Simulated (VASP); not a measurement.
A calculation with VASP 6.6.1 of HfTe2 (ASE script, Cartesian positions):

Contents of run.py:

```python
from ase.calculators.vasp import Vasp
from ase.dft.bandgap import bandgap
from ase.io import read

atoms = read('HfTe2.xyz')
calc = Vasp(
    directory='calc',
    xc='pbesol',
    pp='PBE',
    setups='recommended',
    pp_version='54',
    prec='Accurate',
    encut=520,
    ediff=1e-07,
    ismear=0,
    sigma=0.1,
    lreal=False,
    lasph=True,
    nelm=80,
    algo='Normal',
    isif=2,
    lwave=False,
    lcharg=True,
    lelf=True,
    lvhar=True,
    kpts=[8, 8, 4],
    gamma=True,
)
atoms.calc = calc

print('energy (eV):', atoms.get_potential_energy())
print('free energy (eV):', atoms.get_potential_energy(force_consistent=True))
print('forces (eV/A):')
print(atoms.get_forces())
print('stress (eV/A^3, Voigt):', atoms.get_stress())
print('Fermi level (eV):', calc.get_fermi_level())
gap, top, bottom = bandgap(calc)
print('band gap (eV):', gap, 'from (spin, k, band)', top, 'to', bottom)
```

The input HfTe2.xyz:

```xyz
3
Lattice="3.9924001523 0.0000000000 0.0000000000 -1.9962000762 3.4575199540 0.0000000000 0.0000000000 0.0000000000 7.0323627100" Properties=species:S:1:pos:R:3 pbc="T T T"
Hf     0.0000000000      0.0000000000      0.0000000000
Te     1.9962000763      1.1525066512      5.2932548408
Te    -0.0000000002      2.3050133028      1.7391078692
```

Potentials or basis: VASP PAW PBE potentials, release 54 (Hf_pv, Te).

Command:

```sh
$ python run.py
```

The cell is a database's computed one.

Q: Write the same calculation in another form: native input, structure from a POSCAR.

A: As run:

INCAR

```
PREC = Accurate
ENCUT = 520
EDIFF = 1E-6
ISMEAR = 0
SIGMA = 0.1
LREAL = False
LASPH = True
NELM = 100
ALGO = Normal
ISIF = 2
LWAVE = False
LCHARG = True
GGA = PS
LELF = True
LVHAR = True
```

File KPOINTS:

```
Automatic mesh
0
Gamma
  8 8 4
```

File POSCAR:

```
HfTe2
3.9924
    1.000000038147      0.000000000000      0.000000000000
   -0.500000019086      0.866025436830      0.000000000000
    0.000000000000      0.000000000000      1.761437408576
Hf Te
1 2
Direct
    0.0000000000      0.0000000000      0.0000000000
    0.6666666667      0.3333333333      0.7526993500
    0.3333333333      0.6666666667      0.2473006500
```

Potentials or basis: VASP PAW PBE potentials, release 54 (Hf_pv, Te).

Command:

```console
$ cat potpaw_PBE.54/Hf_pv/POTCAR potpaw_PBE.54/Te/POTCAR > POTCAR
$ mpirun -np 1 vasp_std > vasp.out
```

Both were run:

|  | ASE script, Cartesian positions | native input, structure from a POSCAR |
| --- | --- | --- |
| Pressure | -2.1 GPa | -2.1 GPa |
| Largest force | 0.023 eV/Å | 0.023 eV/Å |
| Band gap on the k mesh | none (metal or under the smearing width) | none (metal or under the smearing width) |

Keys that steer only the numerical path or the files written may differ.

Caveat: the PAW data sets were made with another functional, which shifts forces and pressure a little; this functional lacks dispersion, which binds the layers, so the pressure and a relaxed spacing across them are unreliable.

Timing: of two timed runs behind this (PBEsol single point; inputs of 3 atoms), the shorter needed 37 s of wall time and the longer 40 s, on one MPI rank of Intel Xeon 6975P-C (Granite Rapids). The hosts were shared with other jobs.
